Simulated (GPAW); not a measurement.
Set up this calculation in GPAW 26.7.0, as an ASE script.

```
Task                : relaxation of cell and atoms
Functional          : PBEsol
Dispersion          : D4
Potentials or basis : PAW data sets generated in the run's folder for this functional
Cutoff              : 600 eV
Basis               : pw
k mesh              : 5 × 5 × 3
Occupations         : fermi-dirac, width 0.05 eV
Spin                : no spin polarisation
Maxiter             : 150
Optimizer           : LBFGS
Fmax                : 0.05 eV/Å
Max steps           : 40
```

The structure of CdS (Greenockite) lies in CdS.cif:

```cif
data_CdS
_cell_length_a 4.15000000
_cell_length_b 4.15000000
_cell_length_c 6.73700000
_cell_angle_alpha 90.00000000
_cell_angle_beta 90.00000000
_cell_angle_gamma 120.00000000
_space_group_name_H-M_alt 'P6_3mc'
_space_group_name_Hall 'P 6c -2c'
_space_group_IT_number 186
loop_
_space_group_symop_operation_xyz
'x,y,z'
'x-y,x,z+1/2'
'-y,x-y,z'
'-x,-y,z+1/2'
'-x+y,-x,z'
'y,-x+y,z+1/2'
'y,x,z+1/2'
'x,x-y,z'
'x-y,-y,z+1/2'
'-y,-x,z'
'-x,-x+y,z+1/2'
'-x+y,y,z'
loop_
_atom_site_label
_atom_site_type_symbol
_atom_site_symmetry_multiplicity
_atom_site_Wyckoff_symbol
_atom_site_fract_x
_atom_site_fract_y
_atom_site_fract_z
_atom_site_occupancy
Cd1 Cd 2 b 0.6666666667 0.3333333333 0.5000000000 1
S1 S 2 b 0.6666666667 0.3333333333 0.8750000000 1
```

The input as run:

run.py

```python
from ase.calculators.mixing import SumCalculator
from ase.filters import FrechetCellFilter
from ase.io import read, write
from ase.optimize import LBFGS
from dftd4.ase import DFTD4
from gpaw import GPAW, PW, setup_paths

setup_paths.insert(0, '.')

atoms = read('CdS.cif')

calc = GPAW(mode=PW(600),
            xc='PBEsol',
            kpts={'size': (5, 5, 3), 'gamma': True},
            occupations={'name': 'fermi-dirac', 'width': 0.05},
            nbands=31,
            convergence={'density': 1e-05, 'energy': 1e-05},
            maxiter=150,
            txt='gpaw.txt')
atoms.calc = SumCalculator([calc, DFTD4(method='pbesol')])
opt = LBFGS(FrechetCellFilter(atoms), trajectory='relax.traj', logfile='-')
done = opt.run(fmax=0.05, steps=40)
calc.write('gs.gpw')
write('result.traj', atoms)
print('Converged:', done)
print('Cell:', atoms.cell.cellpar().round(4))
print('Volume:', round(atoms.get_volume(), 4))
print(atoms.get_scaled_positions().round(5))
```

Potentials or basis: PAW data sets generated in the run's folder for this functional, pw.

The run is started by

```console
$ gpaw-setup -f PBEsol Cd S
$ OMP_NUM_THREADS=1 python run.py
```

Results of the run:

| Item | Value |
| --- | --- |
| Relaxed volume | 24.15 Å³/atom |
| Relaxed cell | a = 4.092 Å, b = 4.092 Å, c = 6.662 Å, α = 90.00°, β = 90.00°, γ = 120.00° |
| Space group after relaxing (to 0.05 Å) | P6_3mc (No. 186) |
| Energy gained by relaxing | 6.9 meV/atom |
| Ionic steps | 3 |
| Pressure after relaxing | 0.1 GPa |
| Largest force after relaxing | 0.043 eV/Å |
| Band gap on the k mesh | 1.12 eV, direct |
| Dispersion energy per atom | -0.190 eV |

Caveat: the real-space grid changes only in steps as the cell moves.

Wall time 79 s on 1 thread of Arm Neoverse V2, on a shared host, peak memory 0.23 GiB.
